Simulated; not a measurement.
Level of theory: DFT PBE, scalar-relativistic, plane waves, PAW. All cells share a 420 eV cutoff and Γ-centred k meshes spaced at most about 0.3 Å⁻¹ (about 0.25 or finer for metals, 2π included). No spin polarisation in the final relaxations.

Temperature and zero-point effects are left out. Lower structures may exist.

Task: Which of these relaxed structures of Hf2Si is the lowest in energy?
A.

Space group I4/mcm (No. 140). a = 6.584 Å, b = 6.584 Å, c = 5.193 Å, α = 90.00°, β = 90.00°, γ = 90.00°
```csv
atom,site,symmetry,x,y,z
Hf,8h,m.2m,0.1569,0.3431,0.0000
Si,4a,422,0.0000,0.0000,0.2500
```

B.

Space group P6mm (No. 183). a = 4.777 Å, b = 4.777 Å, c = 2.922 Å, α = 90.00°, β = 90.00°, γ = 120.00°
```json
{"atom": "Hf", "site": "2b", "symmetry": "3m.", "x": "0.3333", "y": "0.6667", "z": "0.3214"}
{"atom": "Si", "site": "1a", "symmetry": "6mm", "x": "0.0000", "y": "0.0000", "z": "0.6360"}
```

C.

Space group Cmmm (No. 65). a = 5.483 Å, b = 15.801 Å, c = 2.941 Å, α = 90.00°, β = 90.00°, γ = 90.00°
| atom | site | symmetry | x | y | z |
| --- | --- | --- | --- | --- | --- |
| Hf | 4g | 2mm | 0.7510 | 0.0000 | 0.0000 |
| Hf | 4i | m2m | 0.0000 | 0.3173 | 0.0000 |
| Si | 4i | m2m | 0.0000 | 0.1492 | 0.0000 |

Result: A. It has space group I4/mcm (No. 140); the next, C, with space group Cmmm (No. 65), lies 0.94 eV/atom higher. Counting Si atoms around Hf (those within 1.25 times the shortest such distance or 1.15 times the sum of covalent radii; a slash parts the counts of unlike sites), the lowest has Hf 4 and the next has Hf 2/3.

Spin–orbit coupling, which can matter for Hf, is left out. The I4/mcm cell at 18.8 Å³/atom was relaxed from a Materials Project cell. With atoms moved at random, I4/mcm came back. Other cells relaxed within their symmetry can be saddle points. Some structure types and database cells were kept out of the candidates from the start, so a known form may be missing.

Timing: 3 of the runs behind this (PBE cell relaxation; inputs of 3 to 6 atoms) needed 60 s to 2.7 min of wall time each, on one thread of AMD EPYC 9R45 (Zen 5). Launch command: `dft run input.yaml --threads 1 --pin off --max-ram 2560MiB --backend cpu --events-out ev --progress --plain --runs-dir out`. The hosts were shared, so the times are rough. The program was a development build.
